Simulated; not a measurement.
# How the gradients follow the element M in K2TiI6O18 and its analogues

The numbers come from a DFT calculation (PBE, plane waves and PAW, scalar-relativistic, 420 eV cutoff). The cells come from the COD, with the atoms relaxed (PBE, cell held). Calculated pressures reach 2 GPa in size in them. Spin–orbit coupling is left out, which moves gradients at and beside heavy atoms (Cs, Tl) by some per cent and at some sites by far more. All compounds take space group R-3 with the same Wyckoff sites and nearly the same cell shape, and differ in the element M (K, Tl, Cs). Sites are named by their Wyckoff letter. V_zz in 10²¹ V/m².

| M | compound | source | cell edges (Å) | first shell of Ti on b | Ti on b: V_zz (η) | I on f: V_zz (η) | M on c: V_zz (η) |
| --- | --- | --- | --- | --- | --- | --- | --- |
| K | K2TiI6O18 | COD, relaxed | 11.270, 11.351 | 6 O at 1.96 Å | -0.70 (0.00) | -51.7 (0.32) | 1.15 (0.00) |
| Tl | TiTl2I6O18 | COD, relaxed | 11.417, 11.395 | 6 O at 1.96 Å | -0.81 (0.00) | -51.1 (0.32) | 3.14 (0.00) |
| Cs | Cs2TiI6O18 | COD, relaxed | 11.673, 11.640 | 6 O at 1.96 Å | ? | ? | ? |

Problem. Estimate the values withheld for Cs2TiI6O18.

Solution. Ti on b: -0.33 (0.00); I on f: -50.9 (0.33); Cs on c: 3.79 (0.00).

Run times: 3 timed runs behind this (inputs of 27 atoms) took 87 s to 2.4 min of wall time each, on 1 to 2 threads of various Arm Neoverse and Intel Xeon processors. Launch command of the longest: `dft run input.yaml --threads 1 --pin off --max-ram 3072MiB --backend cpu --events-out ev --progress --plain --runs-dir out`. The hosts were shared, so the times are rough. The program was a development build.
